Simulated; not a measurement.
# 5 guesses for Zr3O and where they end

These are results of DFT PBE, scalar-relativistic, plane waves, PAW, not measurements. All cells share a 420 eV cutoff and Γ-centred k meshes spaced at most about 0.3 Å⁻¹ (about 0.25 or finer for metals, 2π included). No spin polarisation in the final relaxations.

Each guess was relaxed in cell and atoms at zero pressure, within the symmetry of its start. These are static total energies at zero pressure. Coordination counts Zr atoms around O (those within 1.25 times the shortest such distance or 1.15 times the sum of covalent radii).

| guess | made from | start group | V start (Å³/atom) | end group | V end (Å³/atom) | coordination at the end | gap on mesh (eV) | E over the lowest end (meV/atom) |
| --- | --- | --- | --- | --- | --- | --- | --- | --- |
| 1 | a cell as deposited in COD | P6_322 | 17.7 | P6_322 | 18.0 | O 6 | 0 | 0 |
| 2 | random cell | Immm | 16.6 | Immm | 18.1 | O 6 | 0 | 60 |
| 3 | random cell | P6/mmm | 17.8 | ? | ? | ? | ? | ? |
| 4 | random cell | P3m1 | 17.5 | P-6m2 | 23.2 | O 6 | 0 | 1106 |
| 5 | random cell | P4/mmm | 16.9 | P4/mmm | 22.3 | O 2 | 0 | 451 |

Guess 3 as it starts:

```cif
data_structure
_symmetry_space_group_name_H-M 'P6/mmm'
_symmetry_Int_Tables_number 191
_cell_length_a 4.4831
_cell_length_b 4.4831
_cell_length_c 4.0826
_cell_angle_alpha 90.000
_cell_angle_beta 90.000
_cell_angle_gamma 120.000
_cell_volume 71.06
loop_
_atom_site_label
_atom_site_type_symbol
_atom_site_symmetry_multiplicity
_atom_site_Wyckoff_symbol
_atom_site_fract_x
_atom_site_fract_y
_atom_site_fract_z
_atom_site_occupancy
Zr1 Zr 2 d 0.33333 0.66667 0.50000 1
Zr2 Zr 1 a 0.00000 0.00000 0.00000 1
O1 O 1 b 0.00000 0.00000 0.50000 1
```

Problem. Fill in the missing row: what does this guess relax into, and where does it rank?

Solution. It ends in space group P6/mmm (No. 191), with a = 4.817 Å, c = 4.053 Å, 20.4 Å³/atom and no gap. It lies 0.99 eV/atom over the lowest end, above guess 5 and below guess 4. Counting Zr atoms around O, this end has O 2 and the lowest (guess 1) has O 6.

```
Zr O
1.0
     4.81704    0.00000    0.00000
    -2.40852    4.17168    0.00000
     0.00000    0.00000    4.05280
Zr O
3 1
Direct
  0.33333 0.66667 0.50000
  0.66667 0.33333 0.50000
  0.00000 0.00000 0.00000
  0.00000 0.00000 0.50000
```

The zero of energy is the elements' standard structures at the same level (O₂ as a molecule); no fitted shifts are applied.

Problem. Is the lowest end bound against the elements?

Solution. Yes: its formation energy is −1.39 eV/atom. Whether it is stable depends on the other phases of the system, which aren't compared here.

Cells relaxed within their symmetry can be saddle points. Some candidate types were left out of the draw beforehand, so a known form may be missing.

Run times: 5 of the runs behind this (PBE cell relaxation; inputs of 4 to 8 atoms) took 73 s to 8.6 min of wall time each (median 3.7 min), on one thread of Arm Neoverse V2. Launch command: `dft run input.yaml --threads 1 --pin off --max-ram 2560MiB --backend cpu --events-out ev --progress --plain --runs-dir out`. The hosts were shared, and the program was a development build.
